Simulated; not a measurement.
Runs of the program on YbI2. It takes space group P-3m1 (No. 164, trigonal). The conventional cell has a = 4.496 Å, b = 4.496 Å, c = 7.697 Å, α = 90.00°, β = 90.00°, γ = 120.00°. Around Yb (site symmetry -3m) lie 6 I at 3.15 Å. I (site symmetry 3m) has 3 Yb at 3.15 Å as nearest neighbours. The cell comes from a database or a generator and needn't be the stable form of this composition.

```tsv
level	U	hubbard projectors	double counting	gap on the mesh (eV)	pressure (GPa)	moment (μB)	relaxed volume (Å³/atom)
PBEsol+U	Yb f U = 2 eV	ortho-atomic (the default)	fll (the default)	(c)	0.0	0.00	39.53
PBEsol+U	Yb f U = 4 eV	ortho-atomic (the default)	fll (the default)	(a)	0.0	0.00	39.96
PBEsol+U	Yb f U = 5 eV	ortho-atomic (the default)	fll (the default)	2.67	0.0	0.00	40.07
PBEsol+U	Yb f U = 3 eV	ortho-atomic (the default)	fll (the default)	1.90	0.0	0.00	39.84
PBEsol+U	Yb f U = 8 eV	ortho-atomic (the default)	fll (the default)	3.34	0.0	0.00	40.33
PBEsol	-	-	-	0.73	0.0	0.00	39.03
PBEsol+U	Yb f U = 6 eV	ortho-atomic (the default)	fll (the default)	(b)	0.0	0.00	40.17
PBEsol+U	Yb f U = 1 eV	ortho-atomic (the default)	fll (the default)	1.10	0.0	0.00	39.33
```

Alike in all rows: task relaxation of cell and atoms; potentials or basis built-in PAW; spin collinear, ferromagnetic start; cell relaxed; k mesh 7 × 7 × 4; cutoff (eV) 420; smearing fermi-dirac 0.05 eV.

Task: Fill in the values left out.

Result: (a) 2.30; (b) 2.98; (c) 1.49.

Caveats: odd divisions of the mesh miss points on the zone boundary, where band edges often lie, so the gap on the mesh can be too wide; the plane-wave basis is chosen anew once the cell has moved, so the energies of steps on either side of that aren't comparable; spin-orbit coupling is left out, which moves the levels of the heavy elements; this functional lacks dispersion, which binds the layers, so the pressure and a relaxed spacing across them are unreliable; the PAW data sets come from PBE, with cores solved anew for the run's functional, which leaves a small shift of forces and pressure; the starting moments weren't kept; the magnetic or orbital state may not be the lowest (some runs).

A k mesh can miss the band edges, and the runs leave out spin-orbit coupling on I, Yb.

Wall-clock times with 3 atoms in the input: PBEsol cell relaxation, 91 s; PBEsol+U cell relaxation (7 runs), 1.8 to 2.5 min each. They ran on 2 threads of Intel Xeon Platinum 8259CL (Skylake/Cascade Lake). Launch command: `dft run input.yaml --threads 2 --pin off --max-ram 5632MiB --backend cpu --events-out ev --progress --plain --runs-dir out`. This isn't a like-for-like benchmark. The hosts were shared with other jobs. The program was a development build.
